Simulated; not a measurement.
**CsCl: the gap from level to level**

A database entry relaxed whole under r2SCAN at zero pressure (Fm-3m, No. 225):

```
CELL_PARAMETERS angstrom
0.00000 3.50686 3.50686
3.50686 0.00000 3.50686
3.50686 3.50686 0.00000
ATOMIC_POSITIONS crystal
Cs 0.00000 0.00000 0.00000
Cl 0.50000 0.50000 0.50000
```

Its volume is 43.13 Å³ an atom, -0.3 % against the entry's 43.24, which is old or was flagged in a check.

Single points on this cell with plane-wave PAW DFT (r2SCAN 500 eV, hybrids 420 eV; fermi-dirac occupations of width 0.020 eV; no moments): r2SCAN on a 8×8×8 Γ-centred mesh; r2SCAN with spin-orbit coupling on a 8×8×8 Γ-centred mesh; HSE06 on a 6×6×6 Γ-centred mesh; PBE0 on a 6×6×6 Γ-centred mesh.

Question: How do gap, pressure and charges move from level to level?

Answer: The runs give:

```
                          level  gap (eV), or kind  pressure (GPa)  Bader charge of Cs (e)  Bader charge of Cl (e)
                         r2SCAN               5.47             0.0                   +0.86                   -0.86
r2SCAN with spin-orbit coupling               5.40            -0.1                   +0.86                   -0.86
                          HSE06               6.16             0.2                   +0.86                   -0.86
                           PBE0               6.90             0.1                   +0.86                   -0.86
```

Under r2SCAN the gap is 5.47 eV, over mesh and band path. HSE06 moves it by +0.69 eV and PBE0 by +1.43 eV; PBE0 keeps its exact exchange at long range, which widens the gap over HSE06's by 0.74 eV on their common mesh. Spin-orbit coupling moves the r2SCAN gap by -0.07 eV.

Caveats: the relaxation kept the start's symmetry; HSE06 is read on its mesh and at the zone's corners, PBE0 on its mesh alone; hybrid pressures are good to a few tenths of a GPa; pressure is positive in compression.

Timing: 5 timed runs behind this (inputs of 2 atoms) needed 8.6 s to 2.2 min of wall time each (median 44 s), on 2 threads of Arm Neoverse V1. Launch command: `dft run input.yaml --threads 2 --pin off --max-ram 5632MiB --backend cpu --events-out ev --progress --plain --runs-dir out`. The hosts were shared, so the times are rough. The program was a development build.
